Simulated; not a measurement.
SnS2 from a database structure, 6 atoms and 52 valence electrons in a cell of about 139 Å³, was run 13 times in a PAW code, each time on 4 threads of Arm Neoverse V2 (shared host).

```tsv
run	k mesh	irreducible k	cutoff (eV)	plane waves	bands	SCF iterations	wall time	peak host memory (GiB)
relaxation, PBE-D3(BJ)	12×12×2	38	420	2643	32	42	24 s	0.49
relaxation, r2SCAN+rVV10	12×12×2	38	500	3547	32	35	?	?
bands, PBE	12×12×2	38	420	2691	31	7	7.4 s	0.52
single point, r2SCAN	12×12×2	38	500	3547	31	7	7.4 s	0.69
single point, HSE06	6×6×2	14	420	2691	31	14	?	?
single point, PBE+SOC	12×12×2	38	420	2691	62	9	?	?
single point, PBE0	6×6×2	14	420	2691	31	17	88 s	2.2
single point, LDA	12×12×2	38	420	2691	31	7	?	?
relaxation, PBE-D4	12×12×2	38	420	2643	32	22	?	?
field response, r2SCAN	6×6×2	26	500	3547	32	13	2.2 min	1.9
field response, PBE	6×6×2	26	420	2691	32	13	49 s	1.2
single point, DDH-PBE0	6×6×2	14	420	2691	31	14	2.1 min	2.3
single point, r2SCAN0	6×6×2	14	500	3547	31	15	?	?
```

Question: What time and memory did the runs marked ? need?

Answer:
```
                     run  wall time  peak host memory (GiB)
   single point, r2SCAN0      110 s                     3.2
relaxation, r2SCAN+rVV10       43 s                    0.83
   single point, PBE+SOC       28 s                     1.3
       single point, LDA        4 s                    0.44
      relaxation, PBE-D4       10 s                    0.47
     single point, HSE06       86 s                     2.2
```

Only the levels marked +SOC include spin-orbit coupling.
